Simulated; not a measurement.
The system is FePt3 (Isoferroplatinum).

```
Pt Fe
1.0
     3.86400    0.00000    0.00000
     0.00000    3.86400    0.00000
     0.00000    0.00000    3.86400
Pt Fe
3 1
Direct
  0.50000 0.50000 0.00000
  0.50000 0.00000 0.50000
  0.00000 0.50000 0.50000
  0.00000 0.00000 0.00000
```

```yaml
Program: an electronic-structure code
Task: relaxation of cell and atoms
Functional: PBEsol
Dispersion: D3(BJ)
Potentials_or_basis: built-in PAW
Cutoff: "420 eV (not typed: the program's choice for these potentials)"
k_mesh: 7 × 7 × 7
Occupations: fermi-dirac, width 0.05 eV
Spin: collinear spin, ferromagnetic start
Starting_moments: "[0.0, 0.0, 0.0, 3.0] μB"
```

At the start: volume 14.42 Å³/atom.

**Question.** How do energy, volume and symmetry change on relaxing?

**Answer.** It ends after 4 steps and the volume is 13.98 Å³/atom (-3.1 %); space group Pm-3m (No. 221, to 0.05 Å); moment 4.12 μB per cell.

Step by step:
```tsv
step	energy change (eV)	largest force (eV/Å)	volume (Å³)
1	0.0000	0.0000	57.69
2	-0.0449	0.0000	56.04
3	-0.0452	0.0000	55.93
4	-0.0444	0.0000	55.93
```

Final structure:
```
Pt Fe
1.0
     3.82423    0.00000    0.00000
     0.00000    3.82423    0.00000
     0.00000    0.00000    3.82423
Pt Fe
3 1
Cartesian
  1.9121 1.9121 0.0000
  1.9121 0.0000 1.9121
  0.0000 1.9121 1.9121
  0.0000 0.0000 0.0000
```

Caveat: the plane-wave basis is chosen anew once the cell has moved, so the energies of steps on either side of that aren't comparable; the PAW data sets come from PBE, with cores solved anew for the run's functional, which leaves a small shift of forces and pressure.

Time and hardware: the PBEsol+D3(BJ) cell relaxation behind this (4 atoms in its input) needed 7.7 s of wall time on 2 threads of AMD EPYC 9R45 (Zen 5), with a peak memory of 0.47 GiB. The command was `dft run input.yaml --threads 2 --pin off --max-ram 5632MiB --backend cpu --events-out ev --progress --plain --runs-dir out`. The host was shared, so the time is rough. The program was a development build.
